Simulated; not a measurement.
Mg3Si:

```xyz
4
Lattice="3.1273 0.0000 0.0000 0.0000 4.9352 0.0000 0.0000 0.0000 5.1963" Properties=species:S:1:pos:R:3 pbc="T T T"
Si    1.5636    0.0000    0.8541
Mg    1.5636    2.4676    4.3721
Mg    0.0000    2.4676    1.6965
Mg    0.0000    0.0000    3.4700
```

The cell comes from a database or a generator and needn't be the stable form of this composition.

* Program: an electronic-structure code
* Task: relaxation of cell and atoms
* Functional: PBEsol
* Potentials or basis: built-in PAW
* Cutoff: 420 eV (not typed: the program's choice for these potentials)
* k mesh: 9 × 6 × 5
* Occupations: fermi-dirac, width 0.05 eV
* Spin: no spin polarisation

At the start: volume 20.05 Å³/atom.

Where does the relaxation end?

It ends after 8 steps and the volume is 19.47 Å³/atom (-2.9 %); space group Pmm2 (No. 25, to 0.05 Å).

Step by step:
| step | energy change (eV) | largest force (eV/Å) | volume (Å³) |
| --- | --- | --- | --- |
| 1 | 0.0000 | 0.0349 | 80.20 |
| 2 | -0.0115 | 0.0080 | 78.03 |
| 3 | -0.0199 | 0.0343 | 77.31 |
| 4 | -0.0394 | 0.0439 | 76.84 |
| 5 | -0.0527 | 0.0547 | 76.66 |
| 6 | -0.0561 | 0.0218 | 78.27 |
| 7 | -0.0566 | 0.0086 | 77.88 |
| 8 | -0.0566 | 0.0085 | 77.88 |

Final structure:
```
Si Mg
1.0
     2.93246    0.00000    0.00000
     0.00000    4.97931    0.00000
     0.00000    0.00000    5.33378
Si Mg
1 3
Direct
  0.50000 0.00000 0.16123
  0.50000 0.50000 0.84581
  0.00000 0.50000 0.33102
  0.00000 0.00000 0.66194
```

Caveat: the plane-wave basis is chosen anew once the cell has moved, so the energies of steps on either side of that aren't comparable; the PAW data sets come from PBE, with cores solved anew for the run's functional, which leaves a small shift of forces and pressure.

Time and hardware: the PBEsol cell relaxation behind this (4 atoms in its input) took 49 s (wall time) on 2 threads of Arm Neoverse V1, with a peak memory of 0.42 GiB. Launch command: `dft run input.yaml --threads 2 --pin off --max-ram 5632MiB --backend cpu --events-out ev --progress --plain --runs-dir out`. The host was shared, and the program was a development build.
